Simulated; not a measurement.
**LiF (Griceite): the effect of functional**

The system is LiF (Griceite).

```
CELL_PARAMETERS angstrom
0.00000 2.05350 2.05350
2.05350 0.00000 2.05350
2.05350 2.05350 0.00000
ATOMIC_POSITIONS crystal
F 0.50000 0.50000 0.50000
Li 0.00000 0.00000 0.00000
```

The cell isn't the ideal one: volume scaled by 1.06.

Alike in all runs:

```yaml
Program: an electronic-structure code
Task: single point
Potentials_or_basis: all-electron LAPW, scalar-relativistic
Basis_error_allowed: 0.001 eV/atom
k_mesh: 11 × 11 × 11
Occupations: fermi-dirac, width 0.05 eV
Spin: no spin polarisation
```

| functional | cutoff | gap on the mesh (eV) | pressure (GPa) |
| --- | --- | --- | --- |
| LDA | 275 eV (chosen from the basis error) | 8.32 | -9.3 |
| PBEsol | 276 eV (chosen from the basis error) | ? | ? |
| r2SCAN | 277 eV (chosen from the basis error) | 9.54 | -5.6 |

**Question.** What does the run with functional PBEsol give?

**Answer.** gap on the mesh 8.41 eV; pressure -4.7 GPa.

Caveats: an odd mesh through Γ misses points on the zone boundary, where band edges often lie.

Runs at the PBE level aren't shown here.

Wall-clock times with 2 atoms in the input: r2SCAN single point, 5.6 s; PBEsol single point, 6.6 s; LDA single point, 6.9 s. They ran on one thread of AMD EPYC 7R43 (Zen 3). The times give a sense of scale, and aren't a controlled comparison. The hosts were shared, so the times are rough. The program was a development build.
